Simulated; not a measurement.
## MgSe: stiffness from a series of strains

```xyz
4
Lattice="4.2215 0.0000 0.0000 -2.1107 3.6559 0.0000 0.0000 0.0000 6.8167" Properties=species:S:1:pos:R:3 pbc="T T T"
Mg    2.1107    1.2186    3.3969
Mg    0.0000    2.4373    6.8052
Se    2.1107    1.2186    5.9761
Se    0.0000    2.4373    2.5678
```

Atoms are numbered in the order listed.

Structure from Materials Project entry mp-1018040 (possibly hypothetical), not relaxed further.

All numbers below come from DFT, PBE, all-electron LAPW, scalar-relativistic.

Numerical set-up: a Γ-centred 7×7×4 k mesh, Fermi–Dirac smearing of 0.01 eV, basis error target 0.5 meV/atom, no spin polarisation.

The strain is applied along the Cartesian axes of the cell as listed (the other components stay zero). Fractional coordinates are held (clamped ions).

σ is the change of stress from the unstrained cell, whose pressure is 1.13 GPa (positive in compression); in σ tension is positive, so slopes are stress–strain coefficients at that pressure.

Only quantities that a quadratic follows smoothly over the whole series are listed; rougher ones are left out.

```tsv
εzz	σzz (GPa)	σxx (GPa)
-0.0300	-3.63	-0.67
-0.0200	-2.31	-0.43
-0.0100	-1.10	-0.21
0.0000	0.00	0.00
0.0100	1.00	0.21
0.0300	2.74	0.59
```

(1) Fit the series and read off the stiffness at zero strain.

(2) One run, at εzz = 0.0200, is withheld. Predict its row.

Answers

(1) Least-squares fits y = p0 + p1 x + p2 x² to the rows give σzz (GPa): p1 = 106, p2 = -490; σxx (GPa): p1 = 21, p2 = -48. So C33 = 106 GPa and C13 = 21 GPa, for these axes.

(2) The fits give 1.92, 0.40; the run gave 1.91, 0.40.

Cost: 7 timed runs behind this (inputs of 4 atoms) needed 60 to 73 s of wall time each (median 66 s), on one thread of Arm Neoverse V1. Launch command of the longest: `dft run input.yaml --threads 1 --pin off --max-ram 4096MiB --backend cpu --events-out ev --progress --plain --runs-dir out`. The hosts were shared with other jobs. The program was a development build.
